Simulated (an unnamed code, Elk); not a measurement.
# LiF at several volumes, all electrons

```
Li F
1.0
     0.00000    2.01400    2.01400
     2.01400    0.00000    2.01400
     2.01400    2.01400    0.00000
Li F
1 1
Direct
  0.00000 0.00000 0.00000
  0.50000 0.50000 0.50000
```

Atom numbers follow the list: Li1, F2.

The cell is COD entry 1010990, as deposited and not checked against the literature; nothing was relaxed.

All numbers below come from DFT, PBE, all-electron APW+lo, Dirac cores, scalar-relativistic bands in Elk 11.2.3 with local patches.

Numerical set-up: a Γ-centred 10×10×10 k mesh, Fermi–Dirac smearing of 0.0136 eV, R·Kmax = 8 on the mean sphere radius, lmax = 10, no spin polarisation; the unnamed code's LAPW agrees with Elk's plain run of this crystal within 0.15 eV in the gap (where the two part, Elk's levels and gaps are left out).

Sphere radii are held at Li 1.65, F 1.83 bohr in all runs.

```tsv
run	gap on the k mesh (eV)	sphere charge Li1 (e)	sphere charge F2 (e)
V/V(cell) = 0.94	?	2.129	8.816
V/V(cell) = 0.96	9.44	2.122	8.810
V/V(cell) = 0.97	?	2.119	8.807
V/V(cell) = 0.98	9.25	2.116	8.804
V/V(cell) = 0.99	9.16	2.113	8.801
V/V(cell) = 1	9.07	2.109	8.798
V/V(cell) = 1.01	8.98	2.106	8.795
V/V(cell) = 1.02	8.90	2.104	8.792
V/V(cell) = 1.03	8.81	2.101	8.790
V/V(cell) = 1.04	8.73	2.098	8.787
V/V(cell) = 1.06	?	2.093	8.782
```

Q: Fill in "gap on the k mesh (eV)" for the row "V/V(cell) = 1.06".

A: 8.57.

Q: What belongs in the row "V/V(cell) = 0.97", column "gap on the k mesh (eV)"?

A: 9.34.

Q: Give the missing entry: row "V/V(cell) = 0.94", column "gap on the k mesh (eV)".

A: 9.64.

Wall time of the runs with 2 atoms in the input: unnamed code, 3.6 s. They ran on one thread of Arm Neoverse N1 or Intel Xeon Platinum 8488C (Sapphire Rapids), where recorded. The times give a sense of scale. Some hosts were shared, and the unnamed code was a development build.
